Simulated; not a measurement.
**LiCl under changes of volume**

One of the cells (16.871 Å³/atom); the others are scaled copies at fixed shape and fractional positions:

```
Cl Li
1.0
     0.00000    2.56477    2.56477
     2.56477    0.00000    2.56477
     2.56477    2.56477    0.00000
Cl Li
1 1
Direct
  0.50000 0.50000 0.50000
  0.00000 0.00000 0.00000
```

* Program: an electronic-structure code
* Functional: r2SCAN
* Potentials or basis: all-electron LAPW, scalar-relativistic
* Cutoff: 161 eV (chosen from the basis error)
* Basis error allowed: 0.001 eV/atom
* k mesh: 9 × 9 × 9
* Occupations: fermi-dirac, width 0.05 eV
* Spin: no spin polarisation

```csv
volume (Å³/atom),energy over the lowest point (meV/atom),pressure (GPa),gap on the mesh (eV)
15.859,4.84,2.0,7.63
16.196,1.54,1.1,7.49
16.534,0.00,0.4,7.35
16.871,?,?,?
17.209,1.43,-1.0,7.10
17.546,4.11,-1.5,6.99
17.883,7.92,-2.1,6.88
```

Question: What does the run at 16.871 Å³/atom give?

Answer: Energy over the lowest point 0.01 meV/atom; pressure -0.4 GPa; gap on the mesh 7.23 eV.

Worked out: A Birch-Murnaghan fit of order 3 (a polynomial in V^(-2/3)) to the other rows has its minimum at 16.70 Å³/atom with B0 = V·E''(V) = 35 GPa and B' = 4.3. It gives 0.01 meV/atom at 16.871 Å³/atom, against the run's 0.01, and -dE/dV = -0.4 GPa, against -0.4. A straight line through the other rows of the gap, of slope -6.25 eV per unit of ln V (its deformation potential), gives 7.23 eV, against the run's 7.23.

Energies are extrapolated to zero smearing.

Caveats: an odd mesh through Γ misses points on the zone boundary, where band edges often lie.

Cost: 7 timed runs behind this (r2SCAN single point; inputs of 2 atoms) took 2.9 to 3 s of wall time each (median 2.9 s), on one thread of Arm Neoverse V2. Launch command: `dft run input.yaml --threads 1 --pin off --max-ram 3072MiB --backend cpu --events-out ev --progress --plain --runs-dir out`. The hosts were shared, and the program was a development build.
